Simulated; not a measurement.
This log comes from an electronic-structure code, run on GaAs (P6_3mc) from a database of computed structures. Cell and atoms come from a relaxation with r2SCAN.

The cell:
```
Ga As
1.0
     3.99491    0.00000    0.00000
    -1.99745    3.45969    0.00000
     0.00000    0.00000    6.58303
Ga As
2 2
Cartesian
  0.0000 2.3065 6.5833
  1.9975 1.1532 3.2918
  0.0000 2.3065 2.4617
  1.9975 1.1532 5.7533
```

What the program printed (shortened):
```
scf.n_extra_bands = 5 over 28 filled bands (N_el = 56.0): the run solves 33 bands
Functional definition: PBE
Crystal: 4 atoms, lattice volume = 90.985 Å³
Basis set: ecut = 420 eV, 1763 PW (Γ)
Symmetry: 12 space group operations
Space group: P63mc (ITA 186)
k-points: 57 of 576 (time reversal used)
preconditioner: auto → Resta (q_TF=auto, 2.516 Å⁻¹)  ε∞=3.7  [insulator: Δε(μ)=0.460 eV  σ=0.020 eV  ℏωp=23.4 eV]
SCF 1 converged in 6 iterations: F = -17279.642566 eV  dr2 = 8.59e-8
Free energy (F): -17279.642566 eV
Fermi energy:    8.426865 eV
--- Per-component energies (eV) ---
  E_band       = -628.491779
  E_kinetic    = 438.609009
  E_local      = -7865.540404
  E_nonlocal   = -491.458426
  E_hartree    = 3962.041337
  E_xc         = -296.771950
  E_vxc        = -274.772794
  E_paw        = -7648.730294
  E_vpaw       = -359.423365
  E_ewald      = -5377.791592
--- Forces (eV/Å), atoms counted from 1 ---
  atom   1  Ga      0.00000      0.00000    -0.00001
  atom   2  Ga      0.00000      0.00000    -0.00001
  atom   3  As      0.00000      0.00000     0.00000
  atom   4  As      0.00000      0.00000     0.00000
--- Stress (GPa, compression-positive) ---
        2.712492       0.000000       0.000000
        0.000000       2.712492       0.000000
        0.000000       0.000000       2.792866
  P = ⅓ Tr σ = 2.7393 GPa (27.393 kbar)
--- Band table (eV; the first three rows and the last of 57) ---
  k-point 0: bands = […, 1.4812, 6.9375, 6.9375, 8.0010, 8.1855, 8.1855, 8.6540, 8.8904, 11.6729, 11.6729, …]
  k-point 1: bands = […, 2.2163, 6.0550, 7.0829, 7.0829, 7.9497, 7.9497, 9.0856, 9.9358, 11.9070, 11.9070, …]
  k-point 2: bands = […, 3.9240, 3.9240, 7.4746, 7.4746, 7.4746, 7.4746, 9.6193, 9.6193, 12.4881, 12.4881, …]
  k-point 56: bands = […, 1.4634, 1.4634, 4.3467, 4.3467, 6.4403, 6.4403, 10.2379, 10.2379, 12.9282, 12.9282, …]
```

Problem. Reconstruct the input, leaving the band path aside.

Solution.
```yaml
crystal:
  # lattice and atoms as above
kpoints:
  mp_grid: { grid: [12, 12, 4] }
hamiltonian:
  xc: pbe
scf:
  occupations: { method: fermi_dirac, width: 0.02 }
  n_extra_bands: 5
output:
  forces: true
  stress: true
  eigenvalues: true
```
A single point prints forces and stress when the output block asks for them. This is the file that was run; thresholds and some counts can't be read off the log exactly.

Command: `dft run input.yaml --threads 2 --pin off --max-ram 2211MiB --backend cpu --events-out ev --progress --plain --runs-dir out`. It took 23 s on 2 threads of Arm Neoverse N1 (shared host); peak host memory 0.42 GiB.

The values are computed, spin-unpolarised, and not measurements.

The runs are scalar-relativistic, without spin-orbit coupling.
